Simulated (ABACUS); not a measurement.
# CaCl2 (Hydrophilite) (Pnnm) in ABACUS: notebook

Runs on CaCl2 (Hydrophilite). Level: r2SCAN. Tasks: single point, relaxation of cell and atoms.

Everything below comes from runs of ABACUS 3.10.1. Logs are shortened: lines on timing, memory, paths and dates and some standing lists are left out, and cuts for length are marked.

## 1. The structure

Symmetry: Pnnm, No. 58, orthorhombic system. The conventional cell has a = 6.240 Å, b = 6.430 Å, c = 4.200 Å, α = 90.00°, β = 90.00°, γ = 90.00°. Ca (site symmetry 2/m) is surrounded by 6 Cl at 2.70 to 2.77 Å. Cl (site symmetry m) is surrounded by 3 Ca at 2.70 to 2.77 Å.

## 2. Single point, r2SCAN

Contents of run_abacus.py:

```python
"""ABACUS run from a structure file: ASE reads it, the script writes STRU, KPT and INPUT."""
import re
import subprocess
import spglib
from ase import Atoms
from ase.io import read
from ase.units import Bohr

atoms = read("CaCl2.cif")
cell, frac, numbers = spglib.standardize_cell((atoms.cell[:], atoms.get_scaled_positions(), atoms.numbers), to_primitive=True, symprec=1e-4)
atoms = Atoms(numbers=numbers, cell=cell, scaled_positions=frac, pbc=True)  # the primitive cell
atoms = atoms[(-atoms.numbers).argsort(kind="stable")]  # ABACUS lists atoms element by element
pseudo = {'Ca': 'Ca_ONCV_PBE-1.2.upf', 'Cl': 'Cl_ONCV_PBE-1.2.upf'}
orbital = {}
magmoms = None
kmesh = [3, 3, 4]
params = {
    'suffix': 'CaCl2',
    'calculation': 'scf',
    'basis_type': 'pw',
    'pseudo_dir': './',
    'symmetry': 1,
    'dft_functional': 'MGGA_X_R2SCAN+MGGA_C_R2SCAN',
    'ecutwfc': 79,
    'pseudo_rcut': 7,
    'nspin': 1,
    'nbands': 35,
    'ks_solver': 'dav',
    'smearing_method': 'fd',
    'smearing_sigma': 0.00367493,
    'scf_thr': 1e-08,
    'scf_nmax': 100,
    'mixing_type': 'broyden',
    'mixing_beta': 0.7,
    'cal_force': 1,
    'cal_stress': 1,
    'mixing_tau': 1,
    'out_chg': 1,
    'out_pot': 2,
    'out_elf': 1,
}

symbols = atoms.get_chemical_symbols()
elements = list(dict.fromkeys(symbols))
lines = ["ATOMIC_SPECIES"] + [f"{e} {atoms.get_masses()[symbols.index(e)]:.4f} {pseudo[e]}" for e in elements]
if orbital:
    lines += ["", "NUMERICAL_ORBITAL"] + [orbital[e] for e in elements]
lines += ["", "LATTICE_CONSTANT", f"{1 / Bohr:.10f}", "", "LATTICE_VECTORS"]
lines += [" ".join(f"{x:.10f}" for x in v) for v in atoms.cell]
lines += ["", "ATOMIC_POSITIONS", "Direct"]
for e in elements:
    lines += ["", e, "0.0", str(symbols.count(e))]
    for i, p in enumerate(atoms.get_scaled_positions(wrap=False)):
        if symbols[i] == e:
            mag = "" if magmoms is None else " mag " + " ".join(str(x) for x in (magmoms[i] if isinstance(magmoms[i], list) else [magmoms[i]]))
            lines.append(" ".join(f"{x:.10f}" for x in p) + " 1 1 1" + mag)
open("STRU", "w").write("\n".join(lines) + "\n")
open("KPT", "w").write("K_POINTS\n0\nGamma\n%d %d %d 0 0 0\n" % tuple(kmesh))
open("INPUT", "w").write("INPUT_PARAMETERS\n" + "".join(f"{k:<20s}{v}\n" for k, v in params.items()))

done = subprocess.run(['mpirun', '-np', '4', 'abacus'])
if done.returncode:
    raise SystemExit(done.returncode)
log = open("OUT.CaCl2/running_scf.log").read()
print("final energy (eV):", re.findall(r"FINAL_ETOT_IS (\S+)", log))
```

Contents of CaCl2.cif:

```cif
data_CaCl2
_cell_length_a 6.24000000
_cell_length_b 6.43000000
_cell_length_c 4.20000000
_cell_angle_alpha 90.00000000
_cell_angle_beta 90.00000000
_cell_angle_gamma 90.00000000
_space_group_name_H-M_alt 'Pnnm'
_space_group_name_Hall '-P 2 2n'
_space_group_IT_number 58
loop_
_space_group_symop_operation_xyz
'x,y,z'
'-x,-y,-z'
'-x,-y,z'
'x,y,-z'
'x+1/2,-y+1/2,-z+1/2'
'-x+1/2,y+1/2,z+1/2'
'-x+1/2,y+1/2,-z+1/2'
'x+1/2,-y+1/2,z+1/2'
loop_
_atom_site_label
_atom_site_type_symbol
_atom_site_symmetry_multiplicity
_atom_site_Wyckoff_symbol
_atom_site_fract_x
_atom_site_fract_y
_atom_site_fract_z
_atom_site_occupancy
Ca1 Ca 2 a 0.5000000000 0.5000000000 0.5000000000 1
Cl1 Cl 4 g 0.2250000000 0.8250000000 0.5000000000 1
```

Potentials or basis: SG15 ONCV 1.2 PBE, plane waves.

On the command line:

```bash
$ OMP_NUM_THREADS=1 python run_abacus.py > log
```

running log:

```text
ABACUS v3.10.1

               Atomic-orbital Based Ab-initio Computation at UStc

 ------------------------------------------------------------------------------------

 READING GENERAL INFORMATION
                           global_out_dir = OUT.CaCl2/
                           global_in_card = INPUT
                               pseudo_dir = ./
                              orbital_dir =
                                    DSIZE = 4
                                    GSIZE = 1

 READING UNITCELL INFORMATION
                                    ntype = 2
                  lattice constant (Bohr) = 1.88973
              lattice constant (Angstrom) = 1

 READING ATOM TYPE 1
                               atom label = Ca
                      L=0, number of zeta = 1
                      L=1, number of zeta = 1
                      L=2, number of zeta = 1
             number of atom for this type = 2

 READING ATOM TYPE 2
                               atom label = Cl
                      L=0, number of zeta = 1
                      L=1, number of zeta = 1
                      L=2, number of zeta = 1
             number of atom for this type = 4

                        TOTAL ATOM NUMBER = 6
DIRECT COORDINATES
    atom                   x                   y                   z     mag                  vx                  vy                  vz
taud_Ca1            0.5000000000        0.5000000000        0.5000000000  0.0000        0.0000000000        0.0000000000        0.0000000000
taud_Ca2            0.0000000000        0.0000000000        0.0000000000  0.0000        0.0000000000        0.0000000000        0.0000000000
taud_Cl1            0.2250000000        0.8250000000        0.5000000000  0.0000        0.0000000000        0.0000000000        0.0000000000
taud_Cl2            0.7750000000        0.1750000000        0.5000000000  0.0000        0.0000000000        0.0000000000        0.0000000000
taud_Cl3            0.7250000000        0.6750000000        0.0000000000  0.0000        0.0000000000        0.0000000000        0.0000000000
taud_Cl4            0.2750000000        0.3250000000        0.0000000000  0.0000        0.0000000000        0.0000000000        0.0000000000

                          Volume (Bohr^3) = 1137.21
                             Volume (A^3) = 168.517

 Lattice vectors: (Cartesian coordinate: in unit of a_0)
                +6.24                  +0                  +0
                   +0               +6.43                  +0
                   +0                  +0                +4.2
 Reciprocal vectors: (Cartesian coordinate: in unit of 2 pi/a_0)
            +0.160256                  -0                  +0
                   -0           +0.155521                  -0
                   +0                  -0           +0.238095
 The esolver type has been set to : ksdft_pw

                PAO radial cut off (Bohr) = 7

 Read in pseudopotential file is Ca_ONCV_PBE-1.2.upf
                     pseudopotential type = NC
          exchange-correlation functional = PBE
                 nonlocal core correction = 0
                        valence electrons = 10
                                     lmax = 2
                           number of zeta = 0
                     number of projectors = 6
                           L of projector = 0
                           L of projector = 0
                           L of projector = 1
                           L of projector = 1
                           L of projector = 2
                           L of projector = 2
 XC functional updated to : MGGA_X_R2SCAN+MGGA_C_R2SCAN
          exchange-correlation functional = MGGA_X_R2SCAN+MGGA_C_R2SCAN
                PAO radial cut off (Bohr) = 7

 Read in pseudopotential file is Cl_ONCV_PBE-1.2.upf
                     pseudopotential type = NC
          exchange-correlation functional = PBE
                 nonlocal core correction = 0
                        valence electrons = 7
                                     lmax = 1
                           number of zeta = 0
                     number of projectors = 4
                           L of projector = 0
                           L of projector = 0
                           L of projector = 1
                           L of projector = 1
 XC functional updated to : MGGA_X_R2SCAN+MGGA_C_R2SCAN
          exchange-correlation functional = MGGA_X_R2SCAN+MGGA_C_R2SCAN
     initial pseudo atomic orbital number = 0

 SETUP THE ELECTRONS NUMBER
            electron number of element Ca = 10
      total electron number of element Ca = 20
            electron number of element Cl = 7
      total electron number of element Cl = 28
            AUTOSET number of electrons:  = 48
                           occupied bands = 24
                                   NBANDS = 35
                                   NLOCAL = 54

%%%%%%%%%%%%%%%%%%%%%%%%%%%%%%%%%%%%%%%%%%%%%%%%%%%%%%%%%%%%%%%%%%%%%%%%%%%%%%%%%%%%%%%%%%%%%%%%%%%%%%%%%%
 Warning: the number of valence electrons in pseudopotential > 2 for Ca: [Ar] 4s2
 Pseudopotentials with additional electrons can yield (more) accurate outcomes, but may be less efficient.
 If you're confident that your chosen pseudopotential is appropriate, you can safely ignore this warning.
%%%%%%%%%%%%%%%%%%%%%%%%%%%%%%%%%%%%%%%%%%%%%%%%%%%%%%%%%%%%%%%%%%%%%%%%%%%%%%%%%%%%%%%%%%%%%%%%%%%%%%%%%%

 SETUP THE PLANE WAVE BASIS
[... 95 lines left out ...]
     IBZ    DIRECT_X    DIRECT_Y    DIRECT_Z  WEIGHT  ibz2bz
       1  0.00000000  0.00000000  0.00000000  0.0278       0
       2  0.33333333  0.00000000  0.00000000  0.0556       1
       3  0.00000000  0.33333333  0.00000000  0.0556       3
       4  0.33333333  0.33333333  0.00000000  0.1111       4
       5  0.00000000  0.00000000  0.25000000  0.0556       9
       6  0.33333333  0.00000000  0.25000000  0.1111      10
       7  0.00000000  0.33333333  0.25000000  0.1111      12
       8  0.33333333  0.33333333  0.25000000  0.2222      13
       9  0.00000000  0.00000000  0.50000000  0.0278      18
      10  0.33333333  0.00000000  0.50000000  0.0556      19
      11  0.00000000  0.33333333  0.50000000  0.0556      21
      12  0.33333333  0.33333333  0.50000000  0.1111      22

                               nkstot now = 12
[... K-POINTS DIRECT COORDINATES: 12 rows ...]

           k-point number in this process = 12
       minimum distributed K point number = 12
[... stars of the k points ...]

[... K-POINTS CARTESIAN COORDINATES: 12 rows ...]

[... K-POINTS DIRECT COORDINATES: 12 rows ...]

 SETUP PLANE WAVES FOR WAVE FUNCTIONS
     energy cutoff for wavefunc (unit:Ry) = 79
              fft grid for wave functions = [ 72, 72, 45 ]
                    number of plane waves = 15717
                         number of sticks = 1003

 PARALLEL PW FOR WAVE FUNCTIONS
     PROC   COLUMNS(POT)             PW
        1            250           3930
        2            251           3929
        3            251           3929
        4            251           3929
 --------------- sum -------------------
        4           1003          15717

 SETUP NONLOCAL PSEUDOPOTENTIALS IN PLANE WAVE BASIS
 Ca non-local projectors:
 projector 1 L=0
 projector 2 L=0
 projector 3 L=1
 projector 4 L=1
 projector 5 L=2
 projector 6 L=2
 Cl non-local projectors:
 projector 1 L=0
 projector 2 L=0
 projector 3 L=1
 projector 4 L=1
      TOTAL NUMBER OF NONLOCAL PROJECTORS = 68

 Init Non-Local PseudoPotential table :
 Init Non-Local-Pseudopotential done.

                                     npwx = 3382

 -------------------------------------------
 SELF-CONSISTENT
 -------------------------------------------
                                 init_chg = atomic

 PW ALGORITHM --------------- ION=   1  ELEC=   1--------------------------------

 Notice: Threshold on eigenvalues was too large.
 hsover_error=0.48 > DRHO=0.245169
 Origin diag ethr = 0.01
 New diag ethr = 0.000510769

 Density error is 0.239108819466
                          Error Threshold = 0.000510768808343
----------------------------------------------------------
     Energy           Rydberg                 eV
----------------------------------------------------------
 E_KohnSham     -269.5680290510      -3667.6611937233
 E_Harris       -269.6166429725      -3668.3226200575
 E_Fermi        0.3766520124         5.1246135316
----------------------------------------------------------
[... 63 lines left out ...]
 Density error is 5.80548491319e-09
                          Error Threshold = 4.9404520433e-10
----------------------------------------------------------
     Energy           Rydberg                 eV
----------------------------------------------------------
 E_KohnSham     -269.6361980987      -3668.5886811987
 E_KS(sigma->0) -269.6361980987      -3668.5886811987
 E_Harris       -269.6364247904      -3668.5917654981
 E_band         -34.7948146767       -473.4077404567
 E_one_elec     -109.7041799248      -1492.6019413947
 E_Hartree      67.4627170761        917.8773547965
 E_xc           -44.3861173836       -603.9041085134
 E_Ewald        -183.0086178664      -2489.9599860871
 E_entropy(-TS) 0.0000000000         0.0000000000
 E_descf        0.0000000000         0.0000000000
 E_exx          0.0000000000         0.0000000000
 E_Fermi        0.3829922706         5.2108771700
----------------------------------------------------------

 charge density convergence is achieved
 final etot is -3668.5886812 eV
 EFERMI = 5.21087717 eV
The vacuum level is 6.0476266821 eV

 STATE ENERGY(eV) AND OCCUPATIONS    NSPIN == 1
 1/12 kpoint (Cartesian) = 0.0000 0.0000 0.0000 (3374 pws)
       1       -38.7659      0.0555556
       2       -38.7533      0.0555556
       3       -18.8009      0.0555556
       4       -18.7992      0.0555556
       5       -18.7471      0.0555556
       6       -18.7456      0.0555556
[... 212 lines left out ...]
      34        10.1181    5.28637e-44
      35        10.6260    2.05140e-48

[... levels at 6 further k points ...]

------------------------------------------------------------------------------------------
 TOTAL-FORCE (eV/Angstrom)
------------------------------------------------------------------------------------------
                       Ca1         0.0000000000         0.0000000000         0.0000000000
                       Ca2         0.0000000000         0.0000000000         0.0000000000
                       Cl1        -0.1186199313         0.1259724949         0.0000000000
                       Cl2         0.1186199313        -0.1259724949         0.0000000000
                       Cl3        -0.1186199313        -0.1259724949         0.0000000000
                       Cl4         0.1186199313         0.1259724949         0.0000000000
------------------------------------------------------------------------------------------

----------------------------------------------------------------
 TOTAL-STRESS (KBAR)
----------------------------------------------------------------
         1.2983593400         0.0000000000         0.0000000000
         0.0000000000         4.3638590945         0.0000000000
         0.0000000000         0.0000000000        -6.5759297922
----------------------------------------------------------------
 TOTAL-PRESSURE: -0.304570 KBAR

 --------------------------------------------
 !FINAL_ETOT_IS -3668.5886811986902103 eV
 --------------------------------------------
```

Wall time 2.1 min (4 MPI ranks of Intel Xeon Platinum 8375C at 2.90GHz (Ice Lake), shared host); peak memory 0.52 GiB.

What came out:

| Quantity | Value |
| --- | --- |
| Free energy | -3668.5887 eV |
| Pressure | 0.0 GPa |
| Largest force | 0.173 eV/Å |
| Band gap on the k mesh | 6.09 eV, direct |

Forces on the atoms (eV/Å):
```
Ca   0.000  0.000  0.000
Ca   0.000  0.000  0.000
Cl  -0.119  0.126  0.000
Cl   0.119 -0.126  0.000
Cl  -0.119 -0.126  0.000
Cl   0.119  0.126  0.000
```

Caveat: the potentials were made for another functional, which shifts forces and pressure; an odd mesh through Γ misses points on the zone boundary, where band edges often lie.

(Part 1 of 2 ends here.)
